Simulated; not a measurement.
A run of the program is set up as follows.

Contents of input.yaml:

```yaml
crystal:
  lattice:
    - [3.18, 0.0, 0.0]
    - [0.0, 3.18, 0.0]
    - [0.0, 0.0, 3.18]
  atoms:
    - { symbol: Pd, position: [0.0, 0.0, 0.0] }
    - { symbol: Ti, position: [0.5, 0.5, 0.5] }
hamiltonian:
  xc: pbesol
  pseudopotentials: { kind: paw }
kpoints:
  mp_grid: { grid: [8, 8, 8] }
scf:
  occupations: { method: fermi_dirac, width: 0.05 }
output:
  forces: true
  stress: true
  eigenvalues: true
  write_density: true
  write_potential: true
  elf: true
  volumetric_format: npy
```

Potentials or basis: built-in PAW.

Launch:

```sh
$ dft run input.yaml --threads 2 --pin off --max-ram 5632MiB --backend cpu --events-out ev --progress --plain --runs-dir out
```

(1) Estimate the pressure.

(2) What does it give for the band gap on the k mesh?

Answers

(1) -6.8 GPa.

(2) none (metal or under the smearing width).

Caveat: the PAW data sets come from PBE, with cores solved anew for the run's functional, which leaves a small shift of forces and pressure.
